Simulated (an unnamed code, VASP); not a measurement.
## AgI (Iodargyrite) in VASP and in the unnamed code

INCAR

```
PREC = Accurate ; ENCUT = 520
EDIFF = 1E-7 ; ISMEAR = -1
SIGMA = 0.05 ; LREAL = F
LASPH = T ; NELM = 100
ALGO = Normal ; ISIF = 2
LWAVE = F ; LCHARG = F
GGA = PS ; NBANDS = 26
```

File KPOINTS:

```
regular mesh
0
Gamma
  7 7 4
```

Contents of POSCAR:

```
AgI
1.0
    4.5279653685      0.0000000000      0.0000000000
   -2.2639826842      3.9213330366      0.0000000000
    0.0000000000      0.0000000000      7.4183659196
I Ag
2 2
Direct
    0.3333333333      0.6666666667      0.5000000000
    0.6666666667      0.3333333333      0.0000000000
    0.3333333333      0.6666666667      0.1300000000
    0.6666666667      0.3333333333      0.6300000000
```

input.yaml

```yaml
crystal:
  lattice:
    - [4.5279653685, 0.0, 0.0]
    - [-2.2639826842, 3.9213330366, 0.0]
    - [0.0, 0.0, 7.4183659196]
  atoms:
    - { symbol: I, position: [0.3333333333, 0.6666666667, 0.5] }
    - { symbol: I, position: [0.6666666667, 0.3333333333, 0.0] }
    - { symbol: Ag, position: [0.3333333333, 0.6666666667, 0.13] }
    - { symbol: Ag, position: [0.6666666667, 0.3333333333, 0.63] }
hamiltonian:
  xc: pbesol
  pseudopotentials: { kind: paw }
kpoints:
  mp_grid: { grid: [7, 7, 4] }
scf:
  occupations: { method: fermi_dirac, width: 0.05 }
output:
  forces: true
  stress: true
  eigenvalues: true
```

Change from the starting cell: volume scaled by 0.96.

Alike in both runs: task single point; functional PBEsol; k mesh 7 × 7 × 4; occupations fermi-dirac, width 0.05 eV; no spin polarisation.

|  | VASP | unnamed code |
| --- | --- | --- |
| version | VASP 6.6.1 | unnamed code |
| potentials or method | VASP PAW PBE potentials, release 64 (I, Ag) | unnamed-code PAW |
| plane-wave cutoff (eV) | 520 | 420 |
| valence electrons in the cell | 36 | 72 |

The unnamed code gave:

```
gap on the k mesh at the Fermi level (eV)       : 1.24
least direct gap on the mesh (eV)               : 1.24
pressure (GPa)                                  : 0.7
largest component of the traceless stress (GPa) : 0.44
rms of the force components (eV/Å)              : 0.054
```

Task: Which values does VASP return?

Result: gap on the k mesh at the Fermi level (eV): 1.24; least direct gap on the mesh (eV): 1.24; pressure (GPa): 0.6; largest component of the traceless stress (GPa): 0.44; rms of the force components (eV/Å): 0.054.

Atom by atom the forces differ by 0.000 eV/Å (rms over components). The two sets of potentials don't hold the same shells in valence.

Caveats: spin-orbit coupling is left out, which moves the levels of the heavy elements; the PAW data sets were made with another functional, which shifts forces and pressure a little (VASP); odd divisions of the mesh miss points on the zone boundary, where band edges often lie, so the gap on the mesh can be too wide (unnamed code); the PAW data sets come from PBE, with cores solved anew for the run's functional, which leaves a small shift of forces and pressure (unnamed code).

Time and hardware:

- unnamed code: 6.6 s of wall time on 2 threads of an Intel Xeon at 2.7 GHz, started by `dft run input.yaml --threads 2 --pin off --max-ram 5632MiB --backend cpu --events-out ev --progress --plain --runs-dir out`.

Each run was timed once on a host shared with other jobs, which can slow it. A run may also have computed things that aren't shown. The unnamed code was a development build.
